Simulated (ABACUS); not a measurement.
# ScTe under changes of volume

One of the cells (24.776 Å³/atom); the others are scaled copies at fixed shape and fractional positions:

```
Te Sc
1.0
     4.12200    0.00000    0.00000
    -2.06100    3.56976    0.00000
     0.00000    0.00000    6.73500
Te Sc
2 2
Direct
  0.66667 0.33333 0.75000
  0.33333 0.66667 0.25000
  0.00000 0.00000 0.50000
  0.00000 0.00000 0.00000
```

```yaml
Program: ABACUS 3.10.1
Functional: PBE
Potentials_or_basis: PseudoDojo NC SR 0.4.1 PBE standard
Cutoff: 1129 eV
Density_cutoff: 4517 eV
Basis: plane waves
k_mesh: 8 × 8 × 4
Occupations: fermi-dirac, width 0.05 eV
Spin: no spin polarisation
```

| volume (Å³/atom) | energy over the lowest point (meV/atom) | pressure (GPa) |
| --- | --- | --- |
| 23.289 | 60.53 | 8.4 |
| 23.785 | 37.83 | 6.4 |
| 24.280 | 20.98 | 4.6 |
| 24.776 | 9.39 | 3.0 |
| 25.271 | 2.55 | 1.5 |
| 25.767 | 0.00 | 0.2 |
| 26.262 | ? | ? |

What does the run at 26.262 Å³/atom give?

Energy over the lowest point 1.32 meV/atom; pressure -1.0 GPa.

Worked out: A Birch-Murnaghan fit of order 3 (a polynomial in V^(-2/3)) to the other rows has its minimum at 25.84 Å³/atom, just outside them, with B0 = V·E''(V) = 64 GPa and B' = 4.2 at fixed shape and positions, which overstates the stiffness. It gives 1.33 meV/atom at 26.262 Å³/atom, against the run's 1.32, and -dE/dV = -1.0 GPa, against -1.0.

Energies are extrapolated to zero smearing.

Caveats: there are fewer bands than atomic start orbitals, so a level may be missed at k points of high symmetry.

Time and hardware: 7 timed runs behind this (PBE equation of state; inputs of 4 atoms) took 49 to 60 s of wall time each (median 51 s), on 4 MPI ranks of Intel Xeon Platinum 8259CL (Skylake/Cascade Lake). Launch command: `OMP_NUM_THREADS=1 mpirun -np 4 abacus > log`. The hosts were shared with other jobs.
